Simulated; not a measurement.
**81Br nuclear quadrupole resonance in CaBr2**

Cell: a computed structure from the Materials Project (it need not be an observed phase), whose atoms a relaxation with r2SCAN at fixed cell left in place.

Space group P4_2/mnm (No. 136); a = 6.8081, c = 4.3799 Å.

```csv
site,Wyckoff,site symmetry,x,y,z
Ca,2a,m.mm,0.0000,0.0000,0.0000
Br,4f,m.2m,0.8023,0.1977,0.5000
```

One atom of each set is listed.

Computed with an electronic-structure code: DFT, r2SCAN, plane waves and PAW, scalar-relativistic, 500 eV cutoff, Γ-centred 5×5×8 k-points, Fermi–Dirac smearing 0.01 eV.

81Br: I = 3/2, Q = 257.9 mb (year-2017 value). Static lattice, zero field.

Task: Predict the zero-field 81Br lines of each site.

Result: For I = 3/2 there is one line, ν = (|C_Q|/2)(1 + η²/3)^½.

| site | atoms | V_zz (10²¹ V/m²) | C_Q (MHz) | η | line frequencies (MHz) |
| --- | --- | --- | --- | --- | --- |
| Br | 4 | -11.26 | -70.2 | 0.46 | 36.3 |

Task: And for ⁷⁹Br (I = 3/2, Q = 308.7 mb) on Br?

Result: C_Q scales with Q to -84.0 MHz, with lines at 43.5 MHz.

At Br V_zz stands upright on the plane through its three neighbours (within 1°).

Timing: the run behind this (6 atoms in its input) took 1.9 min of wall time on one thread of Arm Neoverse N1, with a peak memory of 0.92 GiB. Command: `dft run input.yaml --threads 1 --pin off --max-ram 3072MiB --backend cpu --events-out ev --progress --plain --runs-dir out`. The host was shared, and the program was a development build.
